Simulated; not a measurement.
**SiRu: lattice vibrations and screening**

This session takes SiRu and sets out to relax to small forces and stress and get the zone-centre modes.

Method: DFT PBE, scalar-relativistic, plane waves, PAW.

1 further run of the same task is left out (set aside as unsound or not needed).

### Step 1. Starting point

It takes space group Pm-3m (No. 221, cubic). The conventional cell has a = 2.936 Å, b = 2.936 Å, c = 2.936 Å, α = 90.00°, β = 90.00°, γ = 90.00°. Si (site symmetry m-3m) is surrounded by 8 Ru at 2.54 Å. Around Ru (site symmetry m-3m) lie 8 Si at 2.54 Å.

Structure file:

```
CELL_PARAMETERS angstrom
2.93597 0.00000 0.00000
0.00000 2.93597 0.00000
0.00000 0.00000 2.93597
ATOMIC_POSITIONS crystal
Si 0.50000 0.50000 0.50000
Ru 0.00000 0.00000 0.00000
```

It goes back to an entry of the Materials Project, which need not be the stable form.

This cell was relaxed beforehand with the same method: volume 12.65 Å³/atom, gap on the mesh none (metal).

### Step 2. Tight relaxation for the response runs, with the smearing for a metal

Response functions are second derivatives at a minimum, so forces and stress are first brought close to zero on the mesh and occupations that the response runs use.

The input, input.yaml:

```yaml
crystal:
  lattice:
    - [2.9359697282, 0.0, 0.0]
    - [0.0, 2.9359697282, 0.0]
    - [0.0, 0.0, 2.9359697282]
  atoms:
    - { symbol: Si, position: [0.5, 0.5, 0.5] }
    - { symbol: Ru, position: [0.0, 0.0, 0.0] }
basis:
  ecutwfc: 420
kpoints:
  mp_grid: { grid: [14, 14, 14] }
hamiltonian:
  xc: pbe
scf:
  occupations: { method: fermi_dirac, width: 0.15 }
output:
  forces: true
  stress: true
  eigenvalues: true
relax:
  adjacent_minimum: "off"
  f_tol: 0.001
  max_steps: 60
  cell: { stress_tol: 0.01 }
```

Command:

```console
> dft run input.yaml --threads 1 --pin off --max-ram 2560MiB --backend cpu --events-out ev --progress --plain --runs-dir out
```

Output (excerpt; [...] marks lines left out):

```text
Warning: RAYON_NUM_THREADS=1 ignored (pool sized by the plan → 1); use --threads N
[...]
Pseudopotentials: kind: paw
Pseudopotential: Si, paw, valence charge 4, recommended cutoff 420 eV (normal), Si.paw
Pseudopotential: Ru, paw, valence charge 16, recommended cutoff 420 eV (normal), Ru.paw
Functional definition: PBE
[...]
Crystal: 2 atoms, lattice volume = 25.308 Å³
Basis set: ecut = 420 eV, 485 PW (Γ), exchange–correlation on 40×40×40 points (8 copies of the dense FFT grid, shifted against one another)
Bands: 14, of which v1, the nominal top of the filled ones, is band 10 counted from 1 (9 counted from 0)
Symmetry: 48 space group operations
Space group: Pm-3m (ITA 221), of the structure as read, at distance tolerance 2.9e-5 Å
k-points: 120 of 2744
[...]
SCF iter   1: F=—  HF=-6515.765681 eV  |F-HF|=—  |Δ(HF+E_count)|=         —  Δρ=5.65e-3  dr2=9.56e-3  ethr=1.77e-3  ⟨swp⟩=5.1  Hψ=8958  notcnv=0
[...]
relax step   1: F+E_penalty+E_count = -6515.76309104 eV  Δ(F+E_penalty+E_count) = +0.000e0 eV  max|allowed force component| = 2.761e-30 eV/Å  Δτ_max = 0.0000 Å  P = +0.230 GPa  Ω = 25.308 Å³  (6 SCF iters, dr2 threshold 1.00e-7 eV, accepted)
[...]
relax step   3: F+E_penalty+E_count = -6515.76309949 eV  Δ(F+E_penalty+E_count) = -1.909e-6 eV  max|allowed force component| = 2.547e-31 eV/Å  Δτ_max = 0.0000 Å  P = -0.000 GPa  Ω = 25.331 Å³  energy of the carried Pulay correction = -8.103e-6 eV  (7 SCF iters, dr2 threshold 3.99e-9 eV, accepted)
[...]
relax step   4: F+E_penalty+E_count = -6515.76310467 eV  Δ(F+E_penalty+E_count) = -5.179e-6 eV  max|allowed force component| = 8.217e-32 eV/Å  Δτ_max = 0.0000 Å  P = +0.000 GPa  Ω = 25.331 Å³  stress off target by 1.78e-5 GPa  SCF on the basis re-selected at this cell (its energy is not [...]
SCF converged after 11 iterations
Free energy (F): -6515.763105 eV
[...]
E sigma→0 (E₀):  -6515.749418 eV
Entropy (-TS):   -0.027372 eV (-13.686 meV/atom)
Fermi energy:    19.213703 eV
[...]
--- Forces (eV/Å), atoms counted from 1 ---
  atom   1  Si     0.00000000    -0.00000000    -0.00000000
  atom   2  Ru     0.00000000    -0.00000000     0.00000000
[...]
--- Stress (GPa, compression-positive) ---
        0.000018       0.000000       0.000000
        0.000000       0.000018       0.000000
        0.000000       0.000000       0.000018
  P = ⅓ Tr σ = 0.0000 GPa (0.000 kbar)
--- Band table (eV; the first three rows and the last of 120) ---
  k-point 0: bands = ["-53.7350", "-23.6722", "-23.6722", "-23.6722", "6.1180", "14.1614", "14.1614", "18.2607", "18.2607", "18.2607", "21.7418", "21.7418", "21.7418", "28.4669"]
[...]
--- Relaxed structure (3 steps of the walk, 3 accepted, 1 SCFs on fresh bases) ---
  F+E_penalty+E_count = -6515.76310467 eV   max|allowed force component| = 8.217e-32 eV/Å   (the final SCF, on the basis selected at the relaxed cell)
  cell:  # Å, volume = 25.3309 Å³
    - [2.936861957760392, -3.8518598887744713e-34, 0.0]
    - [-3.8518598887744713e-34, 2.936861957760392, 6.620384183831123e-35]
    - [0.0, 6.620384183831123e-35, 2.936861957760392]
  atoms:
    - { symbol: Si, position: [0.5, 0.5, 0.5] }
    - { symbol: Ru, position: [3.279887264995637e-35, -1.1652500351273924e-49, -2.7332393874964293e-36] }
```

It took 12 s on 1 thread of Intel Xeon Platinum 8375C at 2.90GHz (Ice Lake), shared host; peak memory 0.41 GiB.

Relaxation path:

| step | E - E(step 1) (eV/cell) | largest force component (eV/Å) | pressure (GPa) | volume (Å³) |
| --- | --- | --- | --- | --- |
| 1 | 0.0000 | 0.0000 | 0.23 | 25.31 |
| 2 | 0.0000 | 0.0000 | -0.04 | 25.33 |
| 3 | 0.0000 | 0.0000 | 0.00 | 25.33 |
| 4 | 0.0000 | 0.0000 | 0.00 | 25.33 |

Step 1 is the start. Step 4 repeats the geometry before it on a plane-wave basis chosen anew for that cell, so its energy need not be comparable with the rows above.

|  | before | after | change |
| --- | --- | --- | --- |
| a (Å) | 2.936 | 2.937 | 0.0 % |
| b (Å) | 2.936 | 2.937 | 0.0 % |
| c (Å) | 2.936 | 2.937 | 0.0 % |
| volume (Å³/atom) | 12.65 | 12.67 | +0.1 % |
| shortest distance (Å) | 2.543 | 2.543 | 0.0 % |
| space group (0.01 Å) | Pm-3m | Pm-3m | same |

The run keeps the 48 symmetry operations of the start, so it could not have lowered the symmetry.

### Step 3. Linear response at Γ

The input, input.yaml:

```yaml
crystal:
  lattice:
    - [2.9368619578, 0.0, 0.0]
    - [0.0, 2.9368619578, 0.0]
    - [0.0, 0.0, 2.9368619578]
  atoms:
    - { symbol: Si, position: [0.5, 0.5, 0.5] }
    - { symbol: Ru, position: [0.0, 0.0, 0.0] }
basis:
  ecutwfc: 420
kpoints:
  mp_grid: { grid: [14, 14, 14] }
hamiltonian:
  xc: pbe
scf:
  occupations: { method: fermi_dirac, width: 0.15 }
output:
  eigenvalues: true
phonons:
  method: dfpt
  eigenvectors: true
```

Command:

```console
> dft run input.yaml --threads 1 --pin off --max-ram 2560MiB --backend cpu --events-out ev --progress --plain --runs-dir out
```

Output:

```text
Warning: RAYON_NUM_THREADS=1 ignored (pool sized by the plan → 1); use --threads N
Engine: dft, x86_64-unknown-linux-gnu
Pseudopotentials: kind: paw
Pseudopotential: Si, paw, valence charge 4, recommended cutoff 420 eV (normal), Si.paw
Pseudopotential: Ru, paw, valence charge 16, recommended cutoff 420 eV (normal), Ru.paw
Functional definition: PBE
  parameter kappa = 0.804
  parameter beta = 0.06672455060314922
  exchange = pbe_x(kappa = kappa, mu = beta*pi^2/3)
  correlation = pbe_c(beta = beta)
Crystal: 2 atoms, lattice volume = 25.331 Å³
Basis set: ecut = 420 eV, 485 PW (Γ), exchange–correlation on 40×40×40 points (8 copies of the dense FFT grid, shifted against one another)
Bands: 14, of which v1, the nominal top of the filled ones, is band 10 counted from 1 (9 counted from 0)
Symmetry: 48 space group operations
k-points: 288 of 2744 (irreducible under 8 space group operations, time reversal used)
Non-local potential: Si, projectors of the file, l = 0: 2, l = 1: 2, l = 2: 2
Non-local potential: Ru, projectors of the file, l = 0: 3, l = 1: 2, l = 2: 2, l = 3: 1
PAW form: soft (Blöchl's): semilocal exchange-correlation on the pseudo side does not see the compensation charge
PAW one-centre angular grid: Si, 110 points (default); XC on 64 Gauss nodes
PAW one-centre angular grid: Ru, 590 points (default); XC on 64 Gauss nodes
Initial density: superposition of atomic densities (neutral atoms: chi_scale 0, normalization atom), corrected by the library's trained network
Initial wavefunctions: pseudopotential atomic-orbital guess
Functional: x = pbe(κ = 0.804, μ = 0.2195149727645171), c = pbe(β = 0.06672455060314922)
SCF iter   1: F=—  HF=-6515.765665 eV  |F-HF|=—  |Δ(HF+E_count)|=         —  Δρ=5.63e-3  dr2=9.51e-3  ethr=1.77e-3  ⟨swp⟩=5.1  Hψ=21434  notcnv=0
preconditioner: auto → none  [metal: Δε(μ)=0.066 eV  Ē_g=8.831 eV  σ=0.150 eV  W_gap=0.11  n_scr=6 (ndim 8)  ℏωp=25.6 eV  f_vac=0.000  D(μ)=0.35/eV (n_scr^D=0)  sad-step TF]
SCF iter   2: F=—  HF=-6515.764045 eV  |F-HF|=—  |Δ(HF+E_count)|=   1.62e-3  Δρ=3.63e-3  dr2=4.51e-3  ethr=4.76e-5  ⟨swp⟩=1.8  Hψ=6575  notcnv=0
SCF iter   3: F=—  HF=-6515.763115 eV  |F-HF|=—  |Δ(HF+E_count)|=   9.29e-4  Δρ=4.36e-4  dr2=1.53e-5  ethr=2.26e-5  ⟨swp⟩=2.1  Hψ=5500  notcnv=0
SCF iter   4: F=—  HF=-6515.763106 eV  |F-HF|=—  |Δ(HF+E_count)|=   9.78e-6  Δρ=1.30e-4  dr2=3.25e-6  ethr=7.66e-8  ⟨swp⟩=2.0  Hψ=6747  notcnv=0
SCF iter   5: F=—  HF=-6515.763105 eV  |F-HF|=—  |Δ(HF+E_count)|=   7.11e-7  Δρ=1.58e-5  dr2=3.25e-8  ethr=1.63e-8  ⟨swp⟩=2.6  Hψ=6506  notcnv=0
SCF iter   6: F=—  HF=-6515.763105 eV  |F-HF|=—  |Δ(HF+E_count)|=   2.49e-7  Δρ=3.59e-6  dr2=7.41e-10  ethr=1.63e-10  ⟨swp⟩=2.7  Hψ=6838  notcnv=0
SCF iter   7: F=—  HF=-6515.763105 eV  |F-HF|=—  |Δ(HF+E_count)|=  7.37e-11  Δρ=4.69e-7  dr2=1.07e-11  ethr=3.70e-12  ⟨swp⟩=2.6  Hψ=6756  notcnv=0
SCF iter   8: F=-6515.763105 eV  HF=-6515.763105 eV  |F-HF|=1.82e-12  |Δ(HF+E_count)|=    0.00e0  Δρ=2.10e-8  dr2=1.92e-14  ethr=1.00e-12  ⟨swp⟩=4.9  Hψ=14809  notcnv=0
SCF 1 converged in 8 iterations: F = -6515.763105 eV  dr2 = 1.92e-14
DFPT response loops at Γ: preconditioner auto → Kerker (q_TF=auto, 2.623 Å⁻¹) (partly filled bands, converged f_vac=0.000); β = 1.00, the filter's whole step (`scf.mixing.beta` (0.50) is not read by the response loops under this deck's `scf.mixing.preconditioner`; to damp them name `kerker` or `kerker_dos`, under which they read `scf.mixing.beta`, and type it under 1.00, their step now; both keys bind the ground state too); Broyden in place of MSR1
SCF converged after 8 iterations
Free energy (F): -6515.763105 eV
Harris-Foulkes:  -6515.763105 eV  (|F-HF|=1.82e-12)
Internal energy: -6515.735732 eV  (E = F + TS)
E sigma→0 (E₀):  -6515.749418 eV
Entropy (-TS):   -0.027372 eV (-13.686 meV/atom)
Fermi energy:    19.213703 eV
--- Per-component energies (eV) ---
  E_band       = -74.680362
  E_kinetic    = 562.036536
  E_local      = -1669.484017  (includes V_loc(G=0)·N_el)
  E_nonlocal   = 368.225363
  E_hartree    = 589.697593
  E_xc         = -248.622537
  E_vxc        = -289.933124  (∫ρ·V_xc dr)
  E_paw        = -3973.983252  (= ΣΔE_a)
  E_vpaw       = -224.920097  (= ΣTr[D̂ρ^β])
  E_aug_tail   = -0.000213  (compensation charges beyond the density's cutoff)
  E_ewald      = -2143.605205
  E_smearing   = -0.027372  (= −TS)
  E_closure    = -0.000000  (closes the sum)
  Σ components = -6515.763105   (vs F -6515.763105, Δ=0.00e0)
--- Band table (eV; the first three rows and the last of 288) ---
  k-point 0: bands = ["-53.7350", "-23.6722", "-23.6722", "-23.6722", "6.1180", "14.1614", "14.1614", "18.2607", "18.2607", "18.2607", "21.7418", "21.7418", "21.7418", "28.4669"]
  k-point 1: bands = ["-53.7339", "-23.6853", "-23.6710", "-23.6710", "6.2157", "14.1686", "14.2015", "18.0516", "18.0516", "18.2760", "21.3746", "22.0221", "22.0221", "28.2258"]
  k-point 2: bands = ["-53.7311", "-23.7219", "-23.6678", "-23.6678", "6.5048", "14.1380", "14.3171", "17.5755", "17.5755", "18.3192", "20.6055", "22.7145", "22.7145", "27.5981"]
  k-point 287: bands = ["-53.6750", "-23.8660", "-23.8660", "-23.8660", "12.1993", "12.1993", "12.1993", "15.8699", "19.8999", "19.8999", "21.9394", "21.9394", "21.9394", "25.4225"]
--- Phonons (Γ-DFPT): 2 representative perturbations + reference, on 288 of 2744 k-points (Σ response iterations 6) ---
  k mesh reduced under 8 symmetry operations, with k and −k counted as one. Each operation leaves every solved perturbation unchanged. A smaller set is not used because it would not reduce the number of displacements times k-points to solve
  ASR residual: 6.966e-4 → 0.000e0 eV/Å²; symmetrization residual: 1.349e-8 eV/Å²
  ASR residual per site (eV/Å²): 2.54e-5 6.97e-4
  Γ frequencies (cm⁻¹): 0.00 0.00 0.00 224.10 224.10 224.10
  non-analytic LO–TO correction: not included (Born effective charges unavailable; polar crystals: no LO–TO splitting at Γ)
```

Run time: 28 s. Hardware: 1 thread of Intel Xeon Platinum 8375C at 2.90GHz (Ice Lake), shared host; peak memory 0.65 GiB.

Optical levels at the zone centre, without the three acoustic modes (i: imaginary):

| cm⁻¹ | meV | modes |
| --- | --- | --- |
| 224 | 27.8 | 3 |

Displacements in the lowest optical mode (224 cm⁻¹), eigenvector over the root of the mass, scaled so that the longest move is 1. It is one member of a degenerate level, so its direction within the level is arbitrary.

| atom | x | y | z |
| --- | --- | --- | --- |
| Si1 | 0.00 | 0.00 | -1.00 |
| Ru2 | 0.00 | 0.00 | 0.28 |

### Step 4. Results

| quantity | value |
| --- | --- |
| optical modes at Γ | 224 cm⁻¹ |

**Reading.** All optical modes at Γ are real, so no distortion that keeps the cell lowers the energy to second order; that says nothing of other wave vectors. For a metal these values are sensitive to the k mesh.
